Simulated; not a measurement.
# SF₆ on several surfaces: where does it stick?

Plane-wave DFT, PBE+D3(BJ), scalar-relativistic PAW potentials, cutoff 420 eV, no spin-orbit coupling; no spin polarisation. One SF₆ on the relaxed slab of each surface, relaxed from 2 to 3 starts; the lowest end is kept. E_ads counts from the clean slab and the free molecule, negative is bound, no zero-point or thermal terms.

| surface | area per molecule (Å²) | slab thickness (Å) |
| --- | --- | --- |
| MoS₂ (R3m)(001), top plane S | 34 | 3.1 |
| Nb (Im-3m)(110), top plane Nb | 30 | 4.6 |
| W (Im-3m)(100), top plane W | 40 | 4.7 |
| Si₃N₄ (P6_3/m)(100), top plane Si closed with F | 44 | 5.4 |

**Question.** Order the surfaces by binding, and say what becomes of the molecule.

**Answer.**
| surface | E_ads (eV) | ends as | lowest atom over the slab (Å) |
| --- | --- | --- | --- |
| Nb (Im-3m)(110), top plane Nb | -7.31 | F + F + F + SF₃ | 1.32 |
| W (Im-3m)(100), top plane W | -6.42 | F + F + F + SF₃ | 1.56 |
| MoS₂ (R3m)(001), top plane S | -0.26 | one piece | 3.05 |
| Si₃N₄ (P6_3/m)(100), top plane Si closed with F | -0.09 | one piece | 2.76 |

**Question.** What does that mean for selective growth or etching at 500 K?

**Answer.** Where it stays in one piece the residence time is τ = 10⁻¹³ s × exp(−E_ads/k_BT): MoS₂ (R3m)(001), top plane S 10^-10 s, Si₃N₄ (P6_3/m)(100), top plane Si closed with F 10^-12 s. Where it came apart without a barrier in the relaxation, the energy is that of a reaction, and the way back is recombination. The spread of 7.22 eV between the strongest and the weakest surface is 168 k_BT, which favours Nb (Im-3m)(110), top plane Nb. Selectivity in a process also hangs on barriers, coverage, defects and the groups that really cover the surface; few starts were tried, so lower ends can exist.

Spin-orbit coupling, left out, matters for the members with heavy elements. Spin was left out for Nb (Im-3m)(110), top plane Nb, W (Im-3m)(100), top plane W, where a magnetic state may lie lower. Slabs are thin, meshes coarse (errors of a tenth or two of an eV), and their faces ideal or simply closed, not reconstructed as in a reactor.

Cost: about 370 core-minutes for the runs cited, on Arm Neoverse V2, Intel Xeon 6975P-C (Granite Rapids), AMD EPYC 7R43 (Zen 3) (shared hosts).